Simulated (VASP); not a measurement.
**BaPbO3 under changes of volume**

One of the cells (16.934 Å³/atom); the others are scaled copies at fixed shape and fractional positions:

```
CELL_PARAMETERS angstrom
4.39111 0.00000 0.00000
0.00000 4.39111 0.00000
0.00000 0.00000 4.39111
ATOMIC_POSITIONS crystal
Pb 0.00000 0.00000 0.00000
Ba 0.50000 0.50000 0.50000
O 0.50000 0.00000 0.00000
O 0.00000 0.00000 0.50000
O 0.00000 0.50000 0.00000
```

The cell comes from a database or a generator and needn't be the stable form of this composition.

* Program: VASP 6.6.1
* Functional: PBE
* Potentials or basis: VASP PAW PBE potentials, release 64 (Pb_d, Ba_sv, O)
* Cutoff: 520 eV
* k mesh: 6 × 6 × 6
* Occupations: fermi-dirac, width 0.05 eV
* Spin: no spin polarisation

```csv
volume (Å³/atom),energy over the lowest point (meV/atom),pressure (GPa)
15.606,?,?
15.938,6.15,4.1
16.270,0.00,1.8
16.934,0.39,-2.0
17.266,5.94,-3.6
17.598,14.73,-5.1
```

Problem. What does the run at 15.606 Å³/atom give?

Solution. Energy over the lowest point 17.41 meV/atom; pressure 6.7 GPa.

Worked out: A Birch-Murnaghan fit of order 3 (a polynomial in V^(-2/3)) to the other rows has its minimum at 16.58 Å³/atom with B0 = V·E''(V) = 95 GPa and B' = 4.5. It gives 17.14 meV/atom at 15.606 Å³/atom, against the run's 17.41, and -dE/dV = 6.6 GPa, against 6.7.

Energies are extrapolated to zero smearing.

Run times: 6 timed runs behind this (PBE equation of state; inputs of 5 atoms) took 21 to 34 s of wall time each (median 27 s), on one MPI rank of Intel Xeon 6975P-C (Granite Rapids). Launch command: `mpirun -np 1 vasp_std > vasp.out`. The hosts were shared with other jobs, which can slow a run.
